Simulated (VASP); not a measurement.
# TiSe₂: relaxation with set parts of the cell free, by free to move

TiSe₂, P1 (no. 1), 3 atoms in the cell. PBE, constrained relaxation; PAW potentials Se, Ti_sv (PBE set).

| Free to move | Volume (Å³/atom) | Pressure in a fresh run at the final cell (GPa) | Pressure printed at the end of the relaxation (GPa) | Ionic steps, all stages | Electronic steps, all stages | Time (s) |
|---|---|---|---|---|---|---|
| atoms | 22.022 | 0.21 | 0.21 | 6 | 65 | 46 |
| atoms, shape and volume | 23.659 | -0.03 | -0.01 | 40 | 279 | 227 |
| atoms and shape at fixed volume | 22.022 | 1.17 | 1.17 | 15 | 117 | 96 |
| shape alone | 22.022 | -0.04 | -0.04 | 12 | 97 | 72 |
| shape and volume | 22.011 | 0.00 | 0.01 | 11 | 97 | 75 |
| volume alone | 22.037 | -0.01 | 0.00 | 7 | 66 | 45 |
| atoms and volume | 22.113 | 0.01 | -0.01 | 9 | 87 | 59 |
| atoms and the z components of the lattice | 23.889 | -0.64 | -0.62 | 18 | 159 | 98 |
| atoms and the x and y components of the lattice | 21.864 | 0.55 | 0.55 | 9 | 92 | 53 |
| atoms and the y and z components of the lattice | 23.771 | -0.17 | -0.17 | 21 | 179 | 108 |

Limits: the start was distorted on purpose (random strain, atoms moved at random), so the space group given is the start's and not the crystal's; the crystal is layered and the functional holds no dispersion, so the layer spacing and the volume aren't physical.

## Input of the first row

INCAR.step1:
```
  PREC = Accurate
  ENCUT = 400
  EDIFF = 1E-6
  ISMEAR = 0
  SIGMA = 0.05
  LREAL = F
  LASPH = T
  NELM = 100
  ALGO = Normal
  LWAVE = F
  LCHARG = F
  IBRION = 2
  NSW = 80
  ISIF = 2
  EDIFFG = -0.01
  POTIM = 0.5
  ISYM = 0
  KPAR = 4
```

INCAR.step3, as INCAR.step1 but for:
```
- IBRION = 2
- NSW = 80
- EDIFFG = -0.01
- POTIM = 0.5
+ NSW = 0
```

KPOINTS:
```
k-points
0
Gamma
  6 6 3
```

POSCAR.step1:
```
TiSe2
1.0
    3.5482200000     -0.0085140000     -0.0036510000
   -1.7814830000      3.0942470000      0.0175580000
   -0.0062000000      0.0308450000      6.0258890000
Se Ti
2 1
Direct
    0.6780820000      0.3341210000      0.7444150000
    0.3238440000      0.6687180000      0.2557070000
   -0.0019260000     -0.0028390000     -0.0001220000
```

POSCAR.step3:
```
TiSe2
1.0
    3.5482200000     -0.0085140000     -0.0036510000
   -1.7814830000      3.0942470000      0.0175580000
   -0.0062000000      0.0308450000      6.0258890000
Se Ti
2 1
Direct
    0.6692956335      0.3387442819      0.7451779493
    0.3306832158      0.6611283496      0.2548384891
    0.0000211506      0.0001273685      0.9999835616
```

Commands (each step's output is kept before the next begins):
```
cat potpaw_PBE.64/Se/POTCAR potpaw_PBE.64/Ti_sv/POTCAR > POTCAR
cp INCAR.step1 INCAR
cp POSCAR.step1 POSCAR
mpirun -np 4 vasp_std > vasp.out
cp CONTCAR POSCAR
mpirun -np 4 vasp_std > vasp.out
cp CONTCAR POSCAR
cp INCAR.step3 INCAR
cp POSCAR.step3 POSCAR
mpirun -np 4 vasp_std > vasp.out
```

Changes of the last row against the first:
```
(steps 1 and 2)
- ISIF = 2
+ ISIF = 3
+ LATTICE_CONSTRAINTS = .FALSE. .TRUE. .TRUE.
```

VASP 6.6.1 took 46 s on 4 cores (Intel Xeon Platinum 8375C @ 2.90GHz (Ice Lake)), a shared host.
